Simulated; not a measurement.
**Tetragonal deformation path in Si**

Theory: DFT PBEsol, scalar-relativistic, plane waves, PAW. Settings: plane waves to 420 eV, k-mesh 12×12×12 (Γ-centred), Gaussian smearing 0.05 eV. No spin polarisation. Energies are free energies at this smearing, counted from the undisturbed cell; pressure is positive in compression.

Reference structure (as given, not relaxed at this level; it stands at 0.1 GPa):

```xyz
2
Lattice="0.0000 2.7155 2.7155 2.7155 0.0000 2.7155 2.7155 2.7155 0.0000" Properties=species:S:1:pos:R:3 pbc="T T T"
Si    2.7155    2.7155    2.7155
Si    4.0732    4.0732    4.0732
```

At fixed volume and fractional coordinates, lengths along (0.000, 0.000, 1.000) are scaled against those across it; ρ is that ratio over its starting value.

| ρ | ΔE (meV/atom) | pressure (GPa) | gap on the mesh (eV) |
| --- | --- | --- | --- |
| 0.650 | 333.9 | -6.8 | 0.00 |
| 0.707 | 251.6 | -4.8 | 0.00 |
| 0.780 | 155.4 | -2.6 | 0.00 |
| 0.850 | 78.9 | -1.0 | 0.00 |
| 0.920 | 24.3 | -0.1 | 0.00 |
| 0.960 | 6.2 | 0.1 | 0.04 |
| 1.000 | 0.0 | 0.1 | 0.46 |
| 1.050 | 9.9 | 0.1 | 0.20 |
| 1.100 | 39.4 | -0.1 | 0.00 |
| 1.200 | 153.2 | -1.0 | 0.00 |
| 1.300 | 321.4 | -1.9 | 0.00 |
| 1.414 | 505.9 | -3.7 | 0.00 |
| 1.500 | 599.2 | -5.4 | 0.00 |

Where the gap reads zero the k-mesh, chosen for the insulator, is on the coarse side.

Timing: 13 of the runs behind this (PBEsol single point; inputs of 2 atoms) took 0.77 to 1.6 s of wall time each (median 1.5 s), on one thread (processor not recorded). The program was a development build.
